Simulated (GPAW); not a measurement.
Crystal: PtS2.

```
CELL_PARAMETERS angstrom
3.54320 0.00000 0.00000
-1.77160 3.06850 0.00000
0.00000 0.00000 5.03880
ATOMIC_POSITIONS crystal
Pt 0.00000 0.00000 0.00000
S 0.66667 0.33333 0.77300
S 0.33333 0.66667 0.22700
```

Program: GPAW 26.7.0. Alike in all runs: potentials or basis GPAW PAW data sets (gpaw-data 1.2.1), pw; no spin polarisation; cell as given.

Order these runs on this cell by their band gap on the k mesh, lowest first.
A. level r2SCAN; k mesh 7 × 7 × 4; cutoff (eV) 500; smearing fermi-dirac 0.05 eV; maxiter 120; convergence default
B. level PBE+U; U Pt d U = 6.0 eV; k mesh 7 × 7 × 4; cutoff (eV) 400; smearing fermi-dirac 0.001 eV; maxiter 150; response ecut 50 eV; eta 0.1 eV; response k mesh 14 × 14 × 8
C. level PBE0; k mesh 6 × 6 × 4; cutoff (eV) 450; smearing fermi-dirac 0.05 eV; maxiter 60

B (0.68 eV), A (0.98 eV), C (2.28 eV).

Caveats: spin-orbit coupling is left out, which moves the levels of the heavy elements; an odd mesh through Γ misses points on the zone boundary, where band edges often lie (some runs); with so narrow a direct gap the onset needs a denser k mesh (some runs); the long-wavelength limit can be off by several per cent where d states take part (some runs); response on these states lacks terms of the Hamiltonian (some runs).

A k mesh can miss the band edges, odd and even meshes differently.

Time and hardware: 3 timed runs behind this (inputs of 3 atoms) took 40 s to 43 min of wall time each, on 1 to 8 threads or MPI ranks of Arm Neoverse V2 or Intel Xeon 6975P-C (Granite Rapids). For example: r2SCAN single point, 40 s on one thread; PBE0 single point, 43 min on 8 MPI ranks. This isn't a like-for-like benchmark. The hosts were shared with other jobs.
